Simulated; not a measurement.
## Generalised stacking fault in ZrO$_{2}$

The calculation used an electronic-structure code, DFT PBE, scalar-relativistic, plane waves, PAW. Settings: plane waves to 420 eV, k-mesh 6×6×2 (Γ-centred), Gaussian smearing 0.05 eV. No spin polarisation. Energies are free energies at this smearing, counted from the undisturbed cell; pressure is positive in compression.

The starting cell (relaxed at this level; this form isn't the usual structure):

```
CELL_PARAMETERS angstrom
-3.62107 0.00000 0.00000
0.00000 -3.62107 0.00000
0.00000 0.00000 10.56492
ATOMIC_POSITIONS crystal
Zr 0.00000 0.00000 0.70180
Zr 0.00000 0.00000 0.20180
Zr 0.50000 0.50000 0.95180
Zr 0.50000 0.50000 0.45180
O 0.00000 0.50000 0.79819
O 0.00000 0.50000 0.29819
O 0.00000 0.50000 0.04819
O 0.00000 0.50000 0.54819
O 0.50000 0.00000 0.85541
O 0.50000 0.00000 0.35541
O 0.50000 0.00000 0.10541
O 0.50000 0.00000 0.60541
```

The cut lies on the cell's a–b face, a (0 0 1) plane (indices in the standard cell, whose axes needn't be the Cartesian ones shown) of area 13.11 Å², between layers 1.02 Å apart. Vector c is tilted by f times 1·a + 0·b (length 3.621 Å) with the atoms' Cartesian places fixed: one unrelaxed fault a cell.

```
     f  γ (mJ/m²) shear traction, the slope of γ along the slip (GPa) gap on the mesh (eV)
0.0000          0                                                  0.0                  4.06
0.1000        964                                                 64.3                  3.97
0.2000       6176                                                252.8                  3.23
0.3000      21557                                                619.4                  2.26
```

By symmetry 0.8000 repeats 0.2000, 0.7000 repeats 0.3000, 0.9000 repeats 0.1000 in energy, with the opposite slope along the path.

Cost: 4 runs of about 1.4 core-minutes in all, on Arm Neoverse V2 (shared hosts).